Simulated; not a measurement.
YSi:

```
Y Si
1.0
     2.14330   -5.28377    0.00000
     2.14330    5.28377    0.00000
     0.00000    0.00000    3.83365
Y Si
2 2
Direct
  0.85937 0.14063 0.25000
  0.14063 0.85937 0.75000
  0.57552 0.42448 0.25000
  0.42448 0.57552 0.75000
```

The cell is a database's computed one.

Base run:

```yaml
Program: an electronic-structure code
Functional: PBE
Potentials_or_basis: built-in PAW
Cutoff: 800 eV
Density_cutoff: 3200 eV
k_mesh: 7 × 7 × 7
Occupations: fermi-dirac, width 0.05 eV
Spin: no spin polarisation
```

Its results: band gap on the k mesh none (metal or under the smearing width); pressure 0.0 GPa; largest force 0.047 eV/Å.

The run is repeated on the same cell with these changes: cutoff from 800 eV to 420 eV (not typed: the program's choice for these potentials); hubbard terms from none to Y d U = 6.2 eV; hubbard projectors from none to ortho-atomic (the default). What comes out?

Band gap on the k mesh none (metal or under the smearing width); pressure 8.6 GPa; largest force 0.311 eV/Å.

Caveats: U without spin polarisation on a metal has little footing (some runs); the U is typed as a test and isn't derived for this compound (some runs).

Wall time of the runs with 4 atoms in the input: PBE single point, 14 s; PBE+U band structure, 24 s. They ran on 2 threads of Intel Xeon at 2.5 GHz (Skylake/Cascade Lake). This isn't a like-for-like benchmark. The hosts were shared, and the program was a development build.
